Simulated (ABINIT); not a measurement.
# TlCl (Fm-3m) in ABINIT: settings compared

Aim: see how the results for TlCl move with the level of theory and the settings. Levels: PBE, PBEsol. Tasks: single point.

All numbers are computed with ABINIT 10.8.3 (patched build); they aren't measurements. Logs are shortened: lines on timing, memory, paths and dates and some standing lists are left out, and cuts for length are marked. The log counts tension as positive stress, the text compression.

**1. The undisturbed crystal**

Symmetry: Fm-3m, No. 225, cubic system. Conventional cell: a = 6.439 Å, b = 6.439 Å, c = 6.439 Å, α = 90.00°, β = 90.00°, γ = 90.00°. Around Tl (site symmetry m-3m) lie 6 Cl at 3.22 Å. Cl (site symmetry m-3m) is surrounded by 6 Tl at 3.22 Å.

The cell comes from a database or a generator and needn't be the stable form of this composition.

**2. Single point, PBE (cell relaxed)**

run.abi

```
# Pseudopotentials
pp_dirpath "./"
pseudos "Tl.GGA_PBE-JTH.xml, Cl.GGA_PBE-JTH.xml"

# Structure
acell 3*1.0
rprim
     0.0000000000     6.1644567695     6.1644567695
     6.1644567695     0.0000000000     6.1644567695
     6.1644567695     6.1644567695     0.0000000000
ntypat 2
znucl 81 17
natom 2
typat 1 2
xred
     0.0000000000     0.0000000000     0.0000000000
     0.5000000000     0.5000000000     0.5000000000
chkprim 0
chksymtnons 0
tolsym 1.0e-6

# Plane-wave basis
ecut 25.0
pawecutdg 47.0
pawxcdev 0

# k points
kptopt 1
ngkpt 5 5 5
nshiftk 1
shiftk 0.0 0.0 0.0

# Exchange and correlation
ixc 11

# Bands and occupations
nband 14
occopt 3
tsmear 0.05 eV

# SCF cycle
nstep 100
tolvrs 1.0e-9

# Output
iomode 3
prtwf 0
prtden 0
prteig 0
prtebands 0
enunit 1
```

Potentials or basis: JTH PAW PBE v2.0.

Started as:

```console
$ abinit run.abi > log 2>&1
```

run.abo:

```text
.Version 10.8.3 of ABINIT
 Symmetries : space group Fm -3 m (#225); Bravais cF (face-center cubic)
================================================================================
 Values of the parameters that define the memory need of the present run
     intxc =       0    ionmov =       0      iscf =      17    lmnmax =      18
     lnmax =       6     mgfft =      40  mpssoang =       3    mqgrid =    3001
     natom =       2  nloc_mem =       2    nspden =       1   nspinor =       1
    nsppol =       1      nsym =      48    n1xccc =       1    ntypat =       2
    occopt =       3   xclevel =       2
       mpw =        2818          nfft =       64000          nkpt =          10
 PAW method is used; the additional fine FFT grid is defined by:
   mgfftf=        54    nfftf =    157464
================================================================================
================================================================================

--------------------------------------------------------------------------------
------------- Echo of variables that govern the present computation ------------
--------------------------------------------------------------------------------
 -outvars: echo values of preprocessed input variables --------
            acell      1.0000000000E+00  1.0000000000E+00  1.0000000000E+00 Bohr
              amu      2.04383300E+02  3.54527000E+01
          chkprim           0
      chksymtnons           0
             ecut      2.50000000E+01 Hartree
           enunit           1
              ixc          11
         kptrlatt        5    0    0      0    5    0      0    0    5
          kptrlen      4.35892918E+01
            natom           2
            nband          14
            ngfft          40      40      40
          ngfftdg          54      54      54
             nkpt          10
            nstep         100
             nsym          48
           ntypat           2
           occopt           3
        pawecutdg      4.70000000E+01 Hartree
         pawxcdev           0
           prtden           0
        prtebands           0
           prteig           0
            prtwf           0
            rprim      0.0000000000E+00  6.1644567695E+00  6.1644567695E+00
                       6.1644567695E+00  0.0000000000E+00  6.1644567695E+00
                       6.1644567695E+00  6.1644567695E+00  0.0000000000E+00
          spgroup         225
           tolsym      1.00000000E-06
           tolvrs      1.00000000E-09
           tsmear      1.83746611E-03 Hartree
            typat      1  2
           useylm           1
           xangst      0.0000000000E+00  0.0000000000E+00  0.0000000000E+00
                       3.2620900378E+00  3.2620900378E+00  3.2620900378E+00
            xcart      0.0000000000E+00  0.0000000000E+00  0.0000000000E+00
                       6.1644567695E+00  6.1644567695E+00  6.1644567695E+00
             xred      0.0000000000E+00  0.0000000000E+00  0.0000000000E+00
                       5.0000000000E-01  5.0000000000E-01  5.0000000000E-01
            znucl       81.00000   17.00000

================================================================================

 chkinp: Checking input parameters for consistency.

================================================================================
== DATASET  1 ==================================================================

--- !DatasetInfo
iteration_state: {dtset: 1, }
dimensions: {natom: 2, nkpt: 10, mband: 14, nsppol: 1, nspinor: 1, nspden: 1, mpw: 2818, }
cutoff_energies: {ecut:  25.0, pawecutdg:  47.0, }
electrons: {nelect:   2.00000000E+01, charge:   0.00000000E+00, occopt:   3.00000000E+00, tsmear:   1.83746611E-03, }
meta: {optdriver: 0, ionmov: 0, optcell: 0, iscf: 17, paral_kgb: 0, }
...

 Exchange-correlation functional for the present dataset will be:
  GGA: Perdew-Burke-Ernzerhof functional - ixc=11
  J.P.Perdew, K.Burke, M.Ernzerhof, PRL 77, 3865 (1996)

 Real(R)+Recip(G) space primitive vectors, cartesian coordinates (Bohr,Bohr^-1):
 R(1)=  0.0000000  6.1644568  6.1644568  G(1)= -0.0811101  0.0811101  0.0811101
 R(2)=  6.1644568  0.0000000  6.1644568  G(2)=  0.0811101 -0.0811101  0.0811101
 R(3)=  6.1644568  6.1644568  0.0000000  G(3)=  0.0811101  0.0811101 -0.0811101
 Unit cell volume ucvol=  4.6850522E+02 bohr^3
 Angles (23,13,12)=  6.00000000E+01  6.00000000E+01  6.00000000E+01 degrees

 Coarse grid specifications (used for wave-functions):

 getcut: wavevector=  0.0000  0.0000  0.0000  ngfft=  40  40  40
         ecut(hartree)=     25.000   => boxcut(ratio)=   2.03852

 Fine grid specifications (used for densities):

 getcut: wavevector=  0.0000  0.0000  0.0000  ngfft=  54  54  54
         ecut(hartree)=     47.000   => boxcut(ratio)=   2.00779
[... 39 lines left out ...]
 ETOT 10  -66.436735664884    -1.709E-06 6.875E-05 1.045E-04
 ETOT 11  -66.436735977668    -3.128E-07 9.302E-06 1.479E-05
 ETOT 12  -66.436736090865    -1.132E-07 1.309E-05 1.020E-05
 ETOT 13  -66.436736084282     6.584E-09 8.914E-06 7.097E-07
 ETOT 14  -66.436736083997     2.849E-10 7.098E-06 1.631E-07
 ETOT 15  -66.436736083782     2.145E-10 7.285E-06 2.330E-09
 ETOT 16  -66.436736083791    -8.711E-12 5.324E-06 7.520E-10

 At SCF step   16       nres2   =  7.52E-10 < tolvrs=  1.00E-09 =>converged.

 Cartesian components of stress tensor (hartree/bohr^3)
  sigma(1 1)=  6.59958172E-06  sigma(3 2)=  0.00000000E+00
  sigma(2 2)=  6.59958172E-06  sigma(3 1)=  0.00000000E+00
  sigma(3 3)=  6.59958172E-06  sigma(2 1)=  0.00000000E+00

--- !ResultsGS
iteration_state: {dtset: 1, }
comment   : Summary of ground state results
lattice_vectors:
- [  0.0000000,   6.1644568,   6.1644568, ]
- [  6.1644568,   0.0000000,   6.1644568, ]
- [  6.1644568,   6.1644568,   0.0000000, ]
lattice_lengths: [   8.71786,    8.71786,    8.71786, ]
lattice_angles: [ 60.000,  60.000,  60.000, ] # degrees, (23, 13, 12)
lattice_volume:   4.6850522E+02
convergence: {deltae: -8.711E-12, res2:  7.520E-10, residm:  5.324E-06, diffor: null, }
etotal    :  -6.64367361E+01
entropy   :   0.00000000E+00
fermie    :   1.01951695E-01
cartesian_stress_tensor: # hartree/bohr^3
- [  6.59958172E-06,   0.00000000E+00,   0.00000000E+00, ]
- [  0.00000000E+00,   6.59958172E-06,   0.00000000E+00, ]
- [  0.00000000E+00,   0.00000000E+00,   6.59958172E-06, ]
pressure_GPa:  -1.9417E-01
xred      :
- [  0.0000E+00,   0.0000E+00,   0.0000E+00, Tl]
- [  5.0000E-01,   5.0000E-01,   5.0000E-01, Cl]
cartesian_forces: # hartree/bohr
- [ -0.00000000E+00,  -0.00000000E+00,  -0.00000000E+00, ]
- [ -0.00000000E+00,  -0.00000000E+00,  -0.00000000E+00, ]
force_length_stats: {min:   0.00000000E+00, max:   0.00000000E+00, mean:   0.00000000E+00, }
...

 Integrated electronic density in atomic spheres:
 ------------------------------------------------
 Atom  Sphere_radius  Integrated_density
    1        2.41560         10.66615609
    2        1.80365          4.32828062

================================================================================

 ----iterations are completed or convergence reached----

 Mean square residual over all n,k,spin=   38.072E-09; max=  53.238E-07
 reduced coordinates (array xred) for    2 atoms
       0.000000000000      0.000000000000      0.000000000000
       0.500000000000      0.500000000000      0.500000000000
 rms dE/dt=  0.0000E+00; max dE/dt=  0.0000E+00; dE/dt below (all hartree)
    1       0.000000000000      0.000000000000      0.000000000000
    2       0.000000000000      0.000000000000      0.000000000000

 cartesian coordinates (angstrom) at end:
    1      0.00000000000000     0.00000000000000     0.00000000000000
    2      3.26209003780309     3.26209003780309     3.26209003780309

 cartesian forces (hartree/bohr) at end:
    1     -0.00000000000000    -0.00000000000000    -0.00000000000000
    2     -0.00000000000000    -0.00000000000000    -0.00000000000000
 frms,max,avg= 0.0000000E+00 0.0000000E+00   0.000E+00  0.000E+00  0.000E+00 h/b

 cartesian forces (eV/Angstrom) at end:
    1     -0.00000000000000    -0.00000000000000    -0.00000000000000
    2     -0.00000000000000    -0.00000000000000    -0.00000000000000
 frms,max,avg= 0.0000000E+00 0.0000000E+00   0.000E+00  0.000E+00  0.000E+00 e/A
 length scales=  1.000000000000  1.000000000000  1.000000000000 bohr
              =  0.529177210544  0.529177210544  0.529177210544 angstroms
 Fermi (or HOMO) energy (eV) =   2.77425   Average Vxc (eV)=  -7.74137
 Eigenvalues (   eV  ) for nkpt=  10  k points:
 kpt#   1, nband= 14, wtk=  0.00800, kpt=  0.0000  0.0000  0.0000 (reduced coord)
 -12.18887   -8.30002   -8.30002   -8.30002   -8.27744   -8.27744   -2.52629   -0.23114
  -0.23114   -0.23114    8.22225    8.22225    8.22225   10.40210
 prteigrs : prtvol=0 or 1, do not print more k-points.

--- !EnergyTerms
iteration_state     : {dtset: 1, }
comment             : Components of total free energy in Hartree
kinetic             :  1.15565598886509E+01
hartree             :  2.12340402070715E+01
xc                  : -7.07486129448167E+00
Ewald energy        : -4.85781376197483E+01
psp_core            :  1.16782661465303E+00
local_psp           : -6.74061990778244E+01
PAW spherical_terms :  2.26640291674806E+01
internal            : -6.64367421141985E+01
'-kT*entropy'       :  1.49807597767336E-15
total_energy        : -6.64367421141985E+01
total_energy_eV     : -1.80783585059409E+03
...

--- !EnergyTermsDC
iteration_state     : {dtset: 1, }
comment             : '"Double-counting" decomposition of free energy'
band_energy         : -4.17432807587610E+00
Ewald energy        : -4.85781376197483E+01
psp_core            :  1.16782661465303E+00
xc_dc               : -2.10116378411401E+01
PAW spherical_terms :  6.15954083832042E+00
internal            : -6.64367360837911E+01
'-kT*entropy'       :  1.49807597767336E-15
total_energy_dc     : -6.64367360837911E+01
total_energy_dc_eV  : -1.80783568649834E+03
...

--- !EnergyTermsWithPAWCore
iteration_state     : {dtset: 1, }
comment             : 'Components of total free energy, including PAW core contributions'
Total energy        : -2.07076012431585E+04
Total energy DC     : -2.07076012371281E+04
Total energy (eV)   : -5.63482535655343E+05
Total energy DC (eV): -5.63482535491247E+05
...

 Cartesian components of stress tensor (hartree/bohr^3)
  sigma(1 1)=  6.59958172E-06  sigma(3 2)=  0.00000000E+00
  sigma(2 2)=  6.59958172E-06  sigma(3 1)=  0.00000000E+00
  sigma(3 3)=  6.59958172E-06  sigma(2 1)=  0.00000000E+00

-Cartesian components of stress tensor (GPa)         [Pressure= -1.9417E-01 GPa]
- sigma(1 1)=  1.94166398E-01  sigma(3 2)=  0.00000000E+00
- sigma(2 2)=  1.94166398E-01  sigma(3 1)=  0.00000000E+00
- sigma(3 3)=  1.94166398E-01  sigma(2 1)=  0.00000000E+00

== END DATASET(S) ==============================================================
================================================================================

 -outvars: echo values of variables after computation  --------
            acell      1.0000000000E+00  1.0000000000E+00  1.0000000000E+00 Bohr
           etotal     -6.6436736084E+01
            fcart     -0.0000000000E+00 -0.0000000000E+00 -0.0000000000E+00
                      -0.0000000000E+00 -0.0000000000E+00 -0.0000000000E+00
            rprim      0.0000000000E+00  6.1644567695E+00  6.1644567695E+00
                       6.1644567695E+00  0.0000000000E+00  6.1644567695E+00
                       6.1644567695E+00  6.1644567695E+00  0.0000000000E+00
           strten      6.5995817175E-06  6.5995817175E-06  6.5995817175E-06
                       0.0000000000E+00  0.0000000000E+00  0.0000000000E+00
           xangst      0.0000000000E+00  0.0000000000E+00  0.0000000000E+00
                       3.2620900378E+00  3.2620900378E+00  3.2620900378E+00
             xred      0.0000000000E+00  0.0000000000E+00  0.0000000000E+00
                       5.0000000000E-01  5.0000000000E-01  5.0000000000E-01
 Calculation completed.
```

It took 20 s on 1 thread of Arm Neoverse V1, shared host; peak memory 0.13 GiB.

Results:

- Free energy: -1807.8357 eV
- Pressure: -0.2 GPa
- Band gap on the k mesh: 3.06 eV, direct
- Valence electrons inside the program's atomic spheres: Tl 10.67; Cl 4.33

Levels at points of the mesh, in eV from the valence-band top:
| k point | band 8 | band 9 | band 10 | band 11 | band 12 | band 13 |
| --- | --- | --- | --- | --- | --- | --- |
| (0.00, 0.00, 0.00) | -1.44 | -1.44 | -1.44 | 7.02 | 7.02 | 7.02 |

Caveat: spin-orbit coupling is left out, which as a rule narrows the gap of such compounds by several tenths of an eV; an odd mesh through Γ misses points on the zone boundary, where band edges often lie.

**3. Single point, PBEsol (cell stretched)**

run.abi

```
pp_dirpath "./"
pseudos "Tl.upf, Cl.upf"

acell 3*1.0
rprim
     0.0000000000     6.2421671826     6.2421671826
     6.2421671826     0.0000000000     6.2421671826
     6.2421671826     6.2421671826     0.0000000000
ntypat 2
znucl 81 17
natom 2
typat 1 2
xred
     0.0000000000     0.0000000000     0.0000000000
     0.5000000000     0.5000000000     0.5000000000
chkprim 0
chksymtnons 0
tolsym 1.0e-6

ecut 27.0

kptopt 1
ngkpt 5 5 5
nshiftk 1
shiftk 0.0 0.0 0.0

ixc -116133

nband 14
occopt 3
tsmear 0.00183747

nstep 100
tolvrs 1.0e-10

iomode 3
prtwf 0
prtden 0
prteig 0
prtebands 0
prtvol 2
```

Potentials or basis: PseudoDojo NC SR PBEsol v0.4.1 standard.

Started as:

```console
$ abinit run.abi > log 2>&1
```

run.abo:

```text
.Version 10.8.3 of ABINIT
 Symmetries : space group Fm -3 m (#225); Bravais cF (face-center cubic)
================================================================================
 Values of the parameters that define the memory need of the present run
     intxc =       0    ionmov =       0      iscf =       7    lmnmax =       6
     lnmax =       6     mgfft =      45  mpssoang =       3    mqgrid =    3001
     natom =       2  nloc_mem =       1    nspden =       1   nspinor =       1
    nsppol =       1      nsym =      48    n1xccc =    2501    ntypat =       2
    occopt =       3   xclevel =       2
       mpw =        3284          nfft =       91125          nkpt =          10
================================================================================
================================================================================

--------------------------------------------------------------------------------
------------- Echo of variables that govern the present computation ------------
[... 287 lines left out ...]
- sigma(3 3)=  2.25443305E+00  sigma(2 1)=  0.00000000E+00

== END DATASET(S) ==============================================================
================================================================================

 -outvars: echo values of variables after computation  --------
            acell      1.0000000000E+00  1.0000000000E+00  1.0000000000E+00 Bohr
           etotal     -7.7113790658E+01
            fcart     -0.0000000000E+00 -0.0000000000E+00 -0.0000000000E+00
                      -0.0000000000E+00 -0.0000000000E+00 -0.0000000000E+00
            rprim      0.0000000000E+00  6.2421671826E+00  6.2421671826E+00
                       6.2421671826E+00  0.0000000000E+00  6.2421671826E+00
                       6.2421671826E+00  6.2421671826E+00  0.0000000000E+00
           strten      7.6626621930E-05  7.6626621930E-05  7.6626621930E-05
                       0.0000000000E+00  0.0000000000E+00  0.0000000000E+00
           xangst      0.0000000000E+00  0.0000000000E+00  0.0000000000E+00
                       3.3032126174E+00  3.3032126174E+00  3.3032126174E+00
             xred      0.0000000000E+00  0.0000000000E+00  0.0000000000E+00
                       5.0000000000E-01  5.0000000000E-01  5.0000000000E-01
 Calculation completed.
```

Wall time 18 s (1 thread of Arm Neoverse V1, shared host); peak memory 0.08 GiB.

Results:

```
Free energy                                           : -2098.3731 eV
Pressure                                              : -2.3 GPa
Band gap on the k mesh                                : 3.01 eV, direct
Valence electrons inside the program's atomic spheres : Tl 9.42; Cl 4.98
```

Caveat: the cutoff is short for stress, so the pressure is rough; spin-orbit coupling is left out, which as a rule narrows the gap of such compounds by several tenths of an eV; an odd mesh through Γ misses points on the zone boundary, where band edges often lie.
